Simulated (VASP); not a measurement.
InRh:

```
CELL_PARAMETERS angstrom
3.16104 0.00000 0.00000
0.00000 3.16104 0.00000
0.00000 0.00000 3.16104
ATOMIC_POSITIONS crystal
In 0.00000 0.00000 0.00000
Rh 0.50000 0.50000 0.50000
```

The cell comes from a database or a generator and needn't be the stable form of this composition.

The cell isn't the ideal one: Al -> In on all its sites, in the parent's cell.

```yaml
Program: VASP 6.6.1
Task: relaxation of cell and atoms
Functional: PBE
Potentials_or_basis: VASP PAW PBE potentials, release 64 (In_d, Rh_pv)
Cutoff: 600 eV
k_mesh: 6 × 6 × 6
Occupations: gaussian, width 0.1 eV
Spin: no spin polarisation
```

At the start: pressure 13.0 GPa; volume 15.79 Å³/atom.

Task: Where does the relaxation end?

Result: Over 3 steps the energy falls by 44.0 meV/atom and the volume is 17.00 Å³/atom (+7.7 %); space group Pm-3m (No. 221, to 0.05 Å).

The path:
| step | energy change (eV) | largest force (eV/Å) | pressure (GPa) | volume (Å³) |
| --- | --- | --- | --- | --- |
| 1 | 0.0000 | 0.0000 | 12.96 | 31.59 |
| 2 | 0.0754 | 0.0000 | -12.12 | 37.79 |
| 3 | -0.0880 | 0.0000 | -0.32 | 34.00 |

Final structure:
```yaml
crystal:
  lattice:
    - [3.23969, 0.00000, 0.00000]
    - [0.00000, 3.23969, 0.00000]
    - [0.00000, 0.00000, 3.23969]
  atoms:
    - { symbol: In, position: [0.00000, 0.00000, 0.00000] }
    - { symbol: Rh, position: [0.50000, 0.50000, 0.50000] }
```

Cost: the PBE cell relaxation behind this (2 atoms in its input) took 25 s of wall time on one MPI rank of Intel Xeon Platinum 8488C (Sapphire Rapids). The command was `mpirun -np 1 vasp_std > vasp.out`. The host was shared, so the time is rough.
